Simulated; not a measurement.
# ZnO: a listed cell, distorted in several ways, part 2 of 2

Aim: see how energy, forces, stress and gap of ZnO answer to distortions that keep the symmetry, other functionals. Nothing is relaxed unless a step says so.

DFT PBEsol, scalar-relativistic, plane waves, PAW.

### Step 9. Another functional, on a distorted cell: PBE

What differs from the listed cell: strain xx, yy, zz, yz, xz, xy = +1.0, +1.0, +1.0, +0.0, +0.0, +0.0 %.

The input, input.yaml:

```yaml
crystal:
  lattice:
    - [0.0, 2.1912448921, 2.1912448921]
    - [2.1912448921, 0.0, 2.1912448921]
    - [2.1912448921, 2.1912448921, 0.0]
  atoms:
    - { symbol: Zn, position: [0.0, 0.0, 0.0] }
    - { symbol: O, position: [0.5, 0.5, 0.5] }
basis:
  ecutwfc: 420
kpoints:
  mp_grid: { grid: [14, 14, 14] }
hamiltonian:
  xc: pbe
scf:
  occupations: { method: gaussian, width: 0.05 }
output:
  forces: true
  stress: true
  eigenvalues: true
  populations: true
```

Started as:

```sh
dft run input.yaml --threads 1 --pin off --max-ram 1331MiB --backend cpu --events-out ev --progress --plain --runs-dir out
```

What it wrote, cut to the lines that bear on the results:

```text
Warning: RAYON_NUM_THREADS=1 ignored (pool sized by the plan → 1); use --threads N
[...]
Pseudopotentials: kind: paw
Pseudopotential: Zn, paw, valence charge 12, recommended cutoff 420 eV (normal), Zn.paw
Pseudopotential: O, paw, valence charge 6, recommended cutoff 420 eV (normal), O.paw
Functional definition: PBE
[...]
Crystal: 2 atoms, lattice volume = 21.043 Å³
Basis set: ecut = 420 eV, 411 PW (Γ), exchange–correlation on 48×48×48 points (8 copies of the dense FFT grid, shifted against one another)
Bands: 13, of which v1, the nominal top of the filled ones, is band 9 counted from 1 (8 counted from 0)
Symmetry: 48 space group operations
Space group: Fm-3m (ITA 225), of the structure as read, at distance tolerance 2.8e-5 Å
k-points: 104 of 2744
[...]
SCF iter   1: F=—  HF=-3886.527475 eV  |F-HF|=—  |Δ(HF+E_count)|=         —  Δρ=1.72e-3  dr2=2.80e-4  ethr=1.77e-3  ⟨swp⟩=5.3  Hψ=7036  notcnv=0
[...]
SCF iter   6: F=-3886.528022 eV  HF=-3886.528022 eV  |F-HF|=7.32e-9  |Δ(HF+E_count)|=   1.04e-8  Δρ=6.38e-6  dr2=9.01e-9  ethr=5.18e-10  ⟨swp⟩=2.2  Hψ=4728  notcnv=0
[...]
SCF converged after 6 iterations
Free energy (F): -3886.528022 eV
[...]
E sigma→0 (E₀):  -3886.528022 eV
Fermi energy:    9.139672 eV
[...]
--- Forces (eV/Å), atoms counted from 1 ---
  atom   1  Zn    -0.00000000     0.00000000     0.00000000
  atom   2  O      0.00000000    -0.00000000     0.00000000
[...]
--- Stress (GPa, compression-positive) ---
       -5.505369      -0.000000       0.000000
       -0.000000      -5.505369       0.000000
       -0.000000       0.000000      -5.505369
  P = ⅓ Tr σ = -5.5054 GPa (-55.054 kbar)
--- Band table (eV; the first three rows and the last of 104) ---
  k-point 0: bands = ["-9.1134", "4.0504", "4.0504", "4.0504", "4.2330", "4.2330", "7.7206", "7.7206", "7.7206", "9.4328", "26.3460", "26.3460", "26.3460"]
[...]
--- Löwdin populations: 2 sites ---
  site symbol       q [e]
     0     Zn     10.6182
     1      O      7.2172
  spilling = 0.009140 (of n_electrons = 18.000000)
```

Run time: 4.6 s. Hardware: 1 thread of an x86-64 CPU, shared host; peak memory 0.33 GiB.

Site by site:

| atom | Löwdin electrons |
| --- | --- |
| Zn1 | 10.62 |
| O2 | 7.22 |

The Löwdin counts miss 0.16 of the 18 electrons, which the atomic orbitals do not span, so they are no charges.

### Step 10. A change within the space group

What differs from the listed cell: strain xx, yy, zz, yz, xz, xy = -1.6, -1.6, -1.6, +0.0, +0.0, +0.0 %.

The input, input.yaml:

```yaml
crystal:
  lattice:
    - [0.0, 2.1343838173, 2.1343838173]
    - [2.1343838173, 0.0, 2.1343838173]
    - [2.1343838173, 2.1343838173, 0.0]
  atoms:
    - { symbol: Zn, position: [0.0, 0.0, 0.0] }
    - { symbol: O, position: [0.5, 0.5, 0.5] }
basis:
  ecutwfc: 420
kpoints:
  mp_grid: { grid: [14, 14, 14] }
hamiltonian:
  xc: pbesol
scf:
  occupations: { method: gaussian, width: 0.05 }
output:
  forces: true
  stress: true
  eigenvalues: true
  write_density: true
  write_potential: true
  elf: true
  volumetric_format: npy
```

Started as:

```sh
dft run input.yaml --threads 1 --pin off --max-ram 1331MiB --backend cpu --events-out ev --progress --plain --runs-dir out
```

What it wrote, cut to the lines that bear on the results:

```text
Warning: RAYON_NUM_THREADS=1 ignored (pool sized by the plan → 1); use --threads N
[...]
[... 4 set-up lines as earlier in the session ...]
[...]
Crystal: 2 atoms, lattice volume = 19.447 Å³
Basis set: ecut = 420 eV, 339 PW (Γ), exchange–correlation on 48×48×48 points (8 copies of the dense FFT grid, shifted against one another)
Bands: 13, of which v1, the nominal top of the filled ones, is band 9 counted from 1 (8 counted from 0)
[... 2 set-up lines as earlier in the session ...]
k-points: 104 of 2744
[...]
SCF iter   1: F=—  HF=-3841.917127 eV  |F-HF|=—  |Δ(HF+E_count)|=         —  Δρ=1.66e-2  dr2=4.31e-2  ethr=1.77e-3  ⟨swp⟩=5.2  Hψ=7154  notcnv=0
[...]
SCF iter   6: F=-3841.905282 eV  HF=-3841.905282 eV  |F-HF|=1.58e-8  |Δ(HF+E_count)|=   4.72e-8  Δρ=1.11e-5  dr2=1.85e-8  ethr=5.56e-10  ⟨swp⟩=8.6  Hψ=9463  notcnv=0
[...]
SCF converged after 6 iterations
Free energy (F): -3841.905282 eV
[...]
E sigma→0 (E₀):  -3841.905282 eV
Fermi energy:    10.466644 eV
[...]
--- Forces (eV/Å), atoms counted from 1 ---
  atom   1  Zn    -0.00000000     0.00000000    -0.00000000
  atom   2  O      0.00000000    -0.00000000     0.00000000
[...]
--- Stress (GPa, compression-positive) ---
       -0.499212      -0.000000       0.000000
       -0.000000      -0.499212       0.000000
       -0.000000      -0.000000      -0.499212
  P = ⅓ Tr σ = -0.4992 GPa (-4.992 kbar)
--- Band table (eV; the first three rows and the last of 104) ---
  k-point 0: bands = ["-8.5768", "5.1243", "5.1243", "5.1243", "5.3434", "5.3434", "8.6166", "8.6166", "8.6166", "10.8950", "27.8316", "27.8316", "27.8316"]
[...]
```

Wall time 4.9 s (1 thread of an x86-64 CPU, shared host); peak memory 0.33 GiB.

Axes a, b and c in the maps are those of this run's conventional cell (a, b, c = 4.269, 4.269, 4.269 Å).

Density in a lattice plane of the grid's cell (edges 4.27 and 4.27 Å, at 0.000 of the third edge), which holds Zn and O.

Ten even steps from ' ' (0.14 e/Å³) to '@' (46.41 e/Å³):
```
**==..                ......                ..==
....                                          ..
                                                
                                                
                                                
                                                
                                                
                      ......                    
....                ..==**==..                ..
......              ::**@@**::              ....
....                ..==**==..                ..
                      ......                    
                                                
                                                
                                                
                                                
                                                
....                                          ..
**==..                ......                ..==
@@**::              ..........              ::**
```
Columns run along the first of these edges and rows up along the second, over one cell in 24 and 20 even steps from the bottom left corner. Atoms in the plane (fractional): Zn at (0.00, 0.00), Zn at (0.50, 0.50), O at (0.00, 0.50), O at (0.50, 0.00).

ELF in the same plane.

Values, 12 rows by 12 columns:
```
0.00 0.03 0.13 0.21 0.70 0.79 0.67 0.79 0.70 0.21 0.13 0.03
0.11 0.13 0.12 0.14 0.44 0.70 0.76 0.70 0.44 0.14 0.12 0.13
0.23 0.21 0.14 0.09 0.14 0.21 0.23 0.21 0.14 0.09 0.14 0.21
0.76 0.70 0.44 0.14 0.12 0.13 0.11 0.13 0.12 0.14 0.44 0.70
0.67 0.79 0.70 0.21 0.13 0.03 0.00 0.03 0.13 0.21 0.70 0.79
0.23 0.67 0.76 0.23 0.11 0.00 0.00 0.00 0.11 0.23 0.76 0.67
0.67 0.79 0.70 0.21 0.13 0.03 0.00 0.03 0.13 0.21 0.70 0.79
0.76 0.70 0.44 0.14 0.12 0.13 0.11 0.13 0.12 0.14 0.44 0.70
0.23 0.21 0.14 0.09 0.14 0.21 0.23 0.21 0.14 0.09 0.14 0.21
0.11 0.13 0.12 0.14 0.44 0.70 0.76 0.70 0.44 0.14 0.12 0.13
0.00 0.03 0.13 0.21 0.70 0.79 0.67 0.79 0.70 0.21 0.13 0.03
0.00 0.00 0.11 0.23 0.76 0.67 0.23 0.67 0.76 0.23 0.11 0.00
```
Columns run along the first of these edges and rows up along the second, over one cell in 12 and 12 even steps from the bottom left corner. Atoms in the plane (fractional): Zn at (0.00, 0.00), Zn at (0.50, 0.50), O at (0.00, 0.50), O at (0.50, 0.00).

Both are smooth fields of the valence electrons: close to the nuclei they are not physical.

Maxima of ELF outside the ion cores: 0.82 in the shell around O, 0.6 Å from O.

### Step 11. Results

What follows sums up all 2 parts.

| step | case | energy (meV/atom) | pressure (GPa) | largest force (eV/Å) | gap on the mesh (eV) |
| --- | --- | --- | --- | --- | --- |
| 2 | a change within the space group | +0.0 | -9.1 | 0.00 | 0.63 |
| 4 | a distortion that keeps the symmetry | -16.5 | -0.2 | 0.00 | 0.87 |
| 6 | functional and cell changed: r2SCAN | n/a | -12.8 | 0.00 | 1.19 |
| 9 | another functional, on a distorted cell: PBE | n/a | -5.5 | 0.00 | 0.59 |
| 10 | a change within the space group | -16.5 | -0.5 | 0.00 | 0.86 |

Energies are counted from step 2, with the smearing taken to zero. Other atoms or functionals have another zero of energy (n/a). 

What this shows: Among the distorted cells of the listed formula and level the gap runs from 0.63 eV to 0.87 eV.

These are semilocal Kohn-Sham gaps, which aren't the measured quantity. Such gaps usually fall short of the measured ones.
